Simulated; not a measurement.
# ScIr: a vibration from a frozen displacement

Method: DFT r2SCAN, scalar-relativistic, plane waves, PAW. Cutoff 500 eV, Γ-centred 14×14×14 k-points, Gaussian smearing of 0.15 eV. Spin–orbit coupling is left out, which matters for the heavy elements here. No spin polarisation. Energies are free energies at this smearing, counted from the undisturbed cell; pressure is positive in compression.

The starting cell (as given, not relaxed at this level; it stands at 1.0 GPa, and it needn't be the usual structure):

```yaml
crystal:
  lattice:
    - [3.20600, 0.00000, 0.00000]
    - [0.00000, 3.20600, 0.00000]
    - [0.00000, 0.00000, 3.20600]
  atoms:
    - { symbol: Sc, position: [0.50000, 0.50000, 0.50000] }
    - { symbol: Ir, position: [0.00000, 0.00000, 0.00000] }
```

Every Sc atom is moved by x along the Cartesian unit vector (-0.577, -0.577, -0.577); the cell and all other atoms stay fixed. The cell's volume is 32.95 Å³; the moved atoms weigh 44.956 u together and the others 192.217 u. Some rows repeat others by symmetry and weren't run.

```csv
x (Å),ΔE (meV/cell),total force on the moved atoms along the move (eV/Å),pressure (GPa)
-0.1000,31.20,0.6299,1.5683
-0.0875,23.83,0.5487,1.4410
-0.0750,17.48,0.4685,1.3311
-0.0625,12.12,0.3892,1.2385
-0.0500,7.74,0.3104,1.1628
-0.0375,4.35,0.2323,1.1041
-0.0250,1.93,0.1547,1.0623
-0.0125,0.48,0.0772,1.0373
0.0000,0.00,0.0000,1.0290
0.0125,0.48,-0.0772,1.0373
0.0250,1.93,-0.1547,1.0623
0.0375,4.35,-0.2323,1.1041
0.0500,7.74,-0.3104,1.1628
0.0625,12.12,-0.3892,1.2385
0.0750,17.48,-0.4685,1.3311
0.0875,23.83,-0.5487,1.4410
0.1000,31.20,-0.6299,1.5683
```

Q: What frequency belongs to this motion?

A: The force constant is k = −dF/dx = 6.180 eV/Å², from the parabola through x = -0.0125, 0 and 0.0125. In every cell the moved atoms swing against the rest, so the mass is μ = m₁m₂/(m₁ + m₂) = 36.435 u, and ν̃ = 521.5 cm⁻¹ × √(|k|/μ) = 215 cm⁻¹, at this cell's pressure of 1.0 GPa. To first order in x, and within 1 %, the force on every atom lies along the move and, within each of the two groups, in proportion to the atom's mass, so this is itself a mode at the zone centre of this cell.

Q: How far does the harmonic law reach?

A: At x = -0.100 Å, kx²/2 = 30.90 meV against the computed 31.20 meV (+1.0 %): the well is still close to harmonic there.

In a metal these slopes depend on the k mesh and the smearing.

Timing: 9 of the runs behind this (r2SCAN single point; inputs of 2 atoms) took 8.6 to 41 s of wall time each (median 29 s), on one thread of Arm Neoverse V1. Launch command: `dft run input.yaml --threads 1 --pin off --max-ram 2560MiB --backend cpu --events-out ev --progress --plain --runs-dir out`. The hosts were shared, and the program was a development build.
